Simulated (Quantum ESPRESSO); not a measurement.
**WO3 under changes of volume**

One of the cells (13.785 Å³/atom); the others are scaled copies at fixed shape and fractional positions:

```
CELL_PARAMETERS angstrom
3.80620 0.00000 0.00000
0.00000 3.80620 0.00000
0.00000 0.00000 3.80620
ATOMIC_POSITIONS crystal
W 0.00000 0.00000 0.00000
O 0.50000 0.00000 0.00000
O 0.00000 0.50000 0.00000
O 0.00000 0.00000 0.50000
```

The cell comes from a database or a generator and needn't be the stable form of this composition.

- Program: Quantum ESPRESSO 7.5
- Functional: LDA
- Potentials or basis: GBRV 1.5 LDA
- Cutoff: 762 eV
- Density cutoff: 6095 eV
- k mesh: 7 × 7 × 7
- Occupations: fermi-dirac, width 0.05 eV
- Spin: no spin polarisation

```tsv
volume (Å³/atom)	energy over the lowest point (meV/atom)	pressure (GPa)	gap on the mesh (eV)
12.958	?	?	?
13.234	7.66	7.2	0.66
13.510	0.00	1.4	0.63
13.785	1.78	-3.8	0.60
14.061	11.95	-8.4	0.58
14.337	29.68	-12.5	0.55
14.612	54.10	-16.2	0.53
```

Q: What does the run at 12.958 Å³/atom give?

A: Energy over the lowest point 25.80 meV/atom; pressure 13.6 GPa; gap on the mesh 0.68 eV.

Worked out: A Birch-Murnaghan fit of order 3 (a polynomial in V^(-2/3)) to the other rows has its minimum at 13.59 Å³/atom with B0 = V·E''(V) = 260 GPa and B' = 4.4. It gives 25.82 meV/atom at 12.958 Å³/atom, against the run's 25.80, and -dE/dV = 13.8 GPa, against 13.6. A straight line through the other rows of the gap, of slope -1.31 eV per unit of ln V, extrapolates to 0.69 eV, against the run's 0.68.

Energies are extrapolated to zero smearing.

Caveats: spin-orbit coupling is left out, which moves the levels of the heavy elements; an odd mesh through Γ misses points on the zone boundary, where band edges often lie.

Run times: 7 timed runs behind this (LDA single point; inputs of 4 atoms) took 26 to 29 s of wall time each (median 28 s), on 2 MPI ranks of Intel Xeon Platinum 8259CL (Skylake/Cascade Lake). Launch command: `OMP_NUM_THREADS=1 mpirun -n 2 pw.x -nk 2 -in pw.in > pw.out`. The hosts were shared with other jobs.
